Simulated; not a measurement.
Input of a run:

The input input.yaml:

```yaml
crystal:
  lattice:
    - [-2.0009678431, 2.0009678431, 6.1956056272]
    - [2.0009678431, -2.0009678431, 6.1956056272]
    - [2.0009678431, 2.0009678431, -6.1956056272]
  atoms:
    - { symbol: Ba, position: [0.0, 0.0, 0.0] }
    - { symbol: As, position: [0.34291812, 0.34291812, 0.0] }
    - { symbol: As, position: [0.65708188, 0.65708188, 0.0] }
    - { symbol: Co, position: [0.25, 0.75, 0.5], spin: 2.0 }
    - { symbol: Co, position: [0.75, 0.25, 0.5], spin: 2.0 }
hamiltonian:
  xc: blyp
  pseudopotentials: { kind: paw }
  dispersion: d4
magnetization:
  spin_polarized: true
kpoints:
  mp_grid: { grid: [9, 9, 9] }
scf:
  occupations: { method: fermi_dirac, width: 0.05 }
output:
  forces: true
  stress: true
relax:
  f_tol: 0.01
  max_steps: 40
  cell: { stress_tol: 0.05 }
```

Potentials or basis: built-in PAW.

Launch:

```sh
$ dft run input.yaml --threads 2 --pin off --max-ram 5632MiB --backend cpu --events-out ev --progress --plain --runs-dir out
```

Problem. Predict the site moments.

Solution. Ba +0.02; As +0.00; Co +0.42 μB.

Problem. Estimate the absolute moment.

Solution. 0.97 μB per cell.

Problem. Predict the net moment.

Solution. 0.89 μB per cell.

Problem. Estimate the relaxed volume.

Solution. 19.68 Å³/atom.

Step by step:
| step | energy change (eV) | largest force (eV/Å) | volume (Å³) |
| --- | --- | --- | --- |
| 1 | 0.0000 | 0.7620 | 99.23 |
| 2 | -0.0465 | 0.1101 | 97.25 |
| 3 | -0.0565 | 0.0057 | 98.16 |
| 4 | -0.0591 | 0.0174 | 98.56 |
| 5 | -0.0594 | 0.0068 | 98.49 |
| 6 | -0.0594 | 0.0002 | 98.41 |
| 7 | -0.0595 | 0.0003 | 98.41 |

Caveat: the plane-wave basis is chosen anew once the cell has moved, so the energies of steps on either side of that aren't comparable; the PAW data sets come from PBE, with cores solved anew for the run's functional, which leaves a small shift of forces and pressure. Spin-orbit coupling is left out, which matters for the levels of Ba.

The BLYP+D4 cell relaxation behind this (5 atoms in its input) took 66 s of wall time on 2 threads of AMD EPYC 9R45 (Zen 5), with a peak memory of 0.85 GiB. The host was shared, and the program was a development build.
